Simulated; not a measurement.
# CuNiPd: the change of energy above lowest point with volume scale

Free energy against uniform scaling of the volume at fixed shape and fractions; periodic cell, basis, potentials, k mesh and filling as listed. The results are calculated, by an electronic-structure code.

The cell before it is scaled or strained (space group P3m1, No. 156):
```
CuNiPd
1.0
      2.6592     0.0000     0.0000
     -1.3296     2.3029     0.0000
      0.0000     0.0000     6.3528
Cu Ni Pd
1 1 1
Direct
  0.00000 0.00000 0.01273
  0.66667 0.33333 0.32227
  0.33333 0.66667 0.66499
```

Settings of every row: functional PBEsol; dispersion none; potentials PAW; wave cutoff 500 eV; density cutoff 2000 eV; k mesh 12x12x5; k shift 0x0x0; occupations fermi dirac; smearing width 0.05 eV; spin collinear.

Limits: coarse k mesh, up to 40 meV an atom off; the cell comes from a prototype or a list of computed structures and needn't be the stable phase; with one magnetic atom in the cell only parallel moments are possible.

```
row  volume scale  V (Å³/atom)  energy above lowest point (meV/atom)
  1          0.88       11.412                                  40.5
  2          0.92        11.93                                     ?
  3          0.96       12.449                                     0
  4             1       12.968                                  20.2
  5          1.04       13.487                                  59.3
  6          1.08       14.005                                 112.9
  7          1.12       14.524                                 177.5
```

Question: what energy above lowest point should row 2 give?

Worked fit of energy above lowest point. Take u = (V_r/V)^(2/3) − 1 with V_r = 13.227 Å³ an atom, which is twice the finite (Eulerian) strain; such expansions in the strain, on which the Birch-Murnaghan equation of state is built, carry the rest volume and the bulk modulus. The shown rows have u = 0.1034, 0.04124, 0.01327, -0.01289, -0.03739, -0.06046. Least squares give energy above lowest point = 37.67 − 1502.22 × u + 13920.2 × u² + 8441 × u³ meV/atom; a parabola predicts inner rows, each left out in turn, worse (root mean square 1.4 against 0.056 meV/atom). All shown rows lie on it to the printed digit. Its lowest point lies at u = 0.0515, or V = 12.27 Å³ an atom, and the curvature there gives the bulk modulus at fixed shape and fractions, B = (4/9)(1 + u)² E″(u)/V = 195 GPa. Letting shape and atoms relax would as a rule lower it, by much in layered, chain or molecular crystals. The withheld row has u = 0.07122, so the fit gives 37.67 − 1502.22 × (0.07122) + 13920.2 × (0.07122)² + 8441 × (0.07122)³ = 4.3 meV/atom.

The calculation gave 4.3 meV/atom. The fit meets it to the printed digit.

Timing: 7 timed runs behind this (inputs of 3 atoms) took 45 to 59 s of wall time each (median 50 s), on one thread of Arm Neoverse V1. The hosts were shared with other jobs. The program was a development build.
